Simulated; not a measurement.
Space group Fm-3m (No. 225). a = 5.475 Å, b = 5.475 Å, c = 5.475 Å, α = 90.00°, β = 90.00°, γ = 90.00°
```json
{"atom": "Sc", "site": "4a", "symmetry": "m-3m", "x": "0.0000", "y": "0.0000", "z": "0.0000"}
{"atom": "As", "site": "4b", "symmetry": "m-3m", "x": "0.5000", "y": "0.0000", "z": "0.0000"}
```

Equation of state of this ScAs structure (not necessarily the ground state), with shape and atoms relaxed at each volume where symmetry leaves them free. It has no gap at any of these volumes. Method: DFT r2SCAN, scalar-relativistic, plane waves, PAW.

Settings: cutoff 500 eV, Γ-centred mesh 14×14×14 on the computed 2-atom cell, Gaussian smearing of 0.10 eV; no spin polarisation.

| V (Å³/atom) | E − E(largest V) (meV/atom) | P (GPa) |
| --- | --- | --- |
| 19.282 | 4.18 | 6.40 |
| 19.898 | -13.65 | 2.96 |
| 20.513 | -19.21 | 0.00 |
| 21.129 | -14.17 | -2.56 |
| 21.744 | 0.00 | -4.77 |

Q: Fit a third-order Birch–Murnaghan equation to E(V).

A: V0 = 20.51 Å³/atom, B0 = 92 GPa, B0' = 3.9.

Cost: 5 runs of about 0.97 core-minutes in all, on Arm Neoverse V2 (shared hosts).